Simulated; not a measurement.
# SiC (Moissanite 6H): a single-point run

Wanted: field gradients for SiC (Moissanite 6H).

The COD entry's cell or inner coordinates are ideal or old and differ from later refinements, so a difference from it is no clean test against experiment.

Computed with an electronic-structure code (DFT, PBE, plane-wave PAW, default files, scalar-relativistic, unless a step's input says otherwise).

**What is known from experiment.**

The hexagonal space group P6₃mc covers several stackings of SiC, so each value below belongs to the polytype named.

For 6H at 292 K, polarised infrared reflectance puts the E1(TO) mode at 797.5 cm⁻¹ and the LO mode for E ⊥ c at a wavelength of 10.26 µm [2]. The TO value is a one-oscillator fit to a gray crystal, with reflectance scaled to a 97% maximum; the colour is linked to impurities that should not affect the main band [2].

For E ∥ c, A1(TO) is fitted at 787.8 cm⁻¹; its position is hard to constrain but clearly below that for E ⊥ c [2]. The corresponding A1(LO) is 966.9 cm⁻¹ with one oscillator and 968.9 cm⁻¹ with four [2]. Compiled 6H dielectric constants along c are 10.03 (static) and 6.70 (high-frequency) [3]. Their ratio, about 1.5, matches the squared LO/TO frequency ratio; this is a consistency check rather than independent support, since static constants of SiC are commonly derived from phonon frequencies by this very relation.

The four-oscillator fit adds weak features at 836.0 (broad), 883.7 and 888.5 cm⁻¹; the source suggests that impurities are connected with the strength of the folded modes [2]. A synthetic moissanite gem shows a further weak mode at 970.0 cm⁻¹ for E ⊥ c, which the source finds consistent with zone folding [2].

Hard X-ray photoemission from n-type 4H wafers, through about 10 nm of annealed SiO₂ on the Si face, gives C 1s at 282.7 eV, alike for four annealing atmospheres [6]. For the N₂-annealed sample, Si 1s lies at 1840.5 ± 0.1 eV, and Si 2s at 151.8 and 151.9 ± 0.1 eV with 6 and 4 keV photons [6]. These energies depend on the Fermi level, so splittings compare better with theory than absolute positions.

Compiled 6H bond lengths are 1.886 Å (three bonds) and 1.894 Å (along the stacking axis) [7]. Compiled cyclotron-resonance masses for 6H are 0.66 ± 0.02 (perpendicular) and 1.85 ± 0.03 m₀ (parallel) for holes, and 0.48 ± 0.02 m₀ for electrons (perpendicular) [8].

The compiled 6H indirect gap, 3.02 eV, is labelled room temperature [4] but matches the known low-temperature excitonic gap. Zero-point motion and exciton binding both place such an edge below a static quasiparticle gap.

Raman lines of a natural 6H grain from siliceous breccia include A1(LO) at 963.0 ± 0.3 cm⁻¹, below both infrared results, and E2(TO) at 762.0 and 783.0 ± 0.3 cm⁻¹ [1]. The E2 lines are unusual, lying some 5 cm⁻¹ below their customary positions.

Several compiled values are doubtful. The 4H c axis of 10.053 Å [3] is roughly 0.3% short. The 6H expansion along a, 4.3 × 10⁻⁶ /K [5], is too high for room temperature, where about 3 × 10⁻⁶ /K is usual. The 4H exciton binding energy of 35 meV [9] compares with a usual 20 meV. The 6H "optical phonon energy" of 0.104 eV [10] falls between the zone-centre TO and LO energies and represents neither.

Sources

[1] "Insight into the structural, elastic and electronic properties of a new orthorhombic 6O-SiC polytype" (2020, doi:10.1038/s41598-020-64415-4)
[2] "Optical properties of silicon carbide for astrophysical applications I. New laboratory infrared reflectance spectra and optical constants" (2008, arXiv:0803.1210)
[3] a printed reference work, on basic parameters of silicon carbide polytypes
[4] a printed reference work, on semiconductor band gaps, excitons and lattice parameters
[5] a printed reference work, on material properties of III-nitride semiconductors and SiC
[6] "Effects of nitridation on SiC/SiO$_2$ structures studied by hard X-ray photoelectron spectroscopy" (2019, arXiv:1912.06592)
[7] a printed reference work, on structural, mechanical and thermal properties of silicon carbide polytypes
[8] a printed reference work, on effective masses and transport in group IV semiconductors
[9] a printed reference work, on zinc oxide ultraviolet photodetectors and wide-gap semiconductors
[10] a printed reference work, on MESFET devices and semiconductor material properties

The runs below aren't set against these values.

## 1. The structure to begin with

Symmetry: P6_3mc, No. 186, hexagonal system. Conventional cell: a = 2.167 Å, b = 2.167 Å, c = 10.619 Å, α = 90.00°, β = 90.00°, γ = 120.00°. Si (site symmetry 3m) is surrounded by 4 C at 1.33 Å. C (site symmetry 3m) is surrounded by 4 Si at 1.33 Å.

As a file:

```cif
data_structure
_symmetry_space_group_name_H-M 'P6_3mc'
_symmetry_Int_Tables_number 186
_cell_length_a 2.1665
_cell_length_b 2.1665
_cell_length_c 10.6190
_cell_angle_alpha 90.000
_cell_angle_beta 90.000
_cell_angle_gamma 120.000
_cell_volume 43.16
loop_
_atom_site_label
_atom_site_type_symbol
_atom_site_symmetry_multiplicity
_atom_site_Wyckoff_symbol
_atom_site_fract_x
_atom_site_fract_y
_atom_site_fract_z
_atom_site_occupancy
Si1 Si 2 a 0.00000 0.00000 0.12500 1
Si2 Si 2 b 0.33333 0.66667 0.29170 1
Si3 Si 2 b 0.33333 0.66667 0.95830 1
C1 C 2 a 0.00000 0.00000 0.00000 1
C2 C 2 b 0.33333 0.66667 0.16670 1
C3 C 2 b 0.33333 0.66667 0.83330 1
```

## 2. Input and run

Input file input.yaml:

```yaml
crystal:
  lattice:
    - [2.1665, 0.0, 0.0]
    - [-1.08325, 1.87624404, 0.0]
    - [0.0, 0.0, 10.619]
  atoms:
    - { symbol: Si, position: [0.0, 0.0, 0.125] }
    - { symbol: Si, position: [0.0, 0.0, 0.625] }
    - { symbol: Si, position: [0.3333333333, 0.6666666667, 0.2917] }
    - { symbol: Si, position: [0.6666666667, 0.3333333333, 0.7917] }
    - { symbol: Si, position: [0.3333333333, 0.6666666667, 0.9583] }
    - { symbol: Si, position: [0.6666666667, 0.3333333333, 0.4583] }
    - { symbol: C, position: [0.0, 0.0, 0.0] }
    - { symbol: C, position: [0.0, 0.0, 0.5] }
    - { symbol: C, position: [0.3333333333, 0.6666666667, 0.1667] }
    - { symbol: C, position: [0.6666666667, 0.3333333333, 0.6667] }
    - { symbol: C, position: [0.3333333333, 0.6666666667, 0.8333] }
    - { symbol: C, position: [0.6666666667, 0.3333333333, 0.3333] }
kpoints:
  mp_grid: { grid: [10, 10, 2] }
scf:
  occupations: { method: fermi_dirac, width: 0.02 }
  max_iter: 100
hamiltonian:
  xc: pbe
  pseudopotentials: { kind: paw }
output:
  forces: true
  stress: true
  populations: true
  efg: { contact_densities: true }
```

Started as:

```sh
$ dft run input.yaml --threads 1 --pin off --max-ram 2560MiB --backend cpu --events-out ev --progress --plain --runs-dir out
```

Q: Will this input give a usable result? If not, why, and what should change?

This run ends as converged. It gives a pressure of 1577 GPa, which is large; a structure far from rest gives such values too, whatever the setting.

All distances are much too short, so cores begin to overlap. The shortest distance in the input is 1.33 Å, between atoms 3 (Si) and 12 (C).

Remedy: use the intended lattice or bond lengths.

Cost: of two timed runs behind this (inputs of 12 atoms), the shorter needed 6.1 s of wall time and the longer 8.5 s, on one thread of Intel Xeon 6975P-C (Granite Rapids). The hosts were shared with other jobs. The program was a development build.
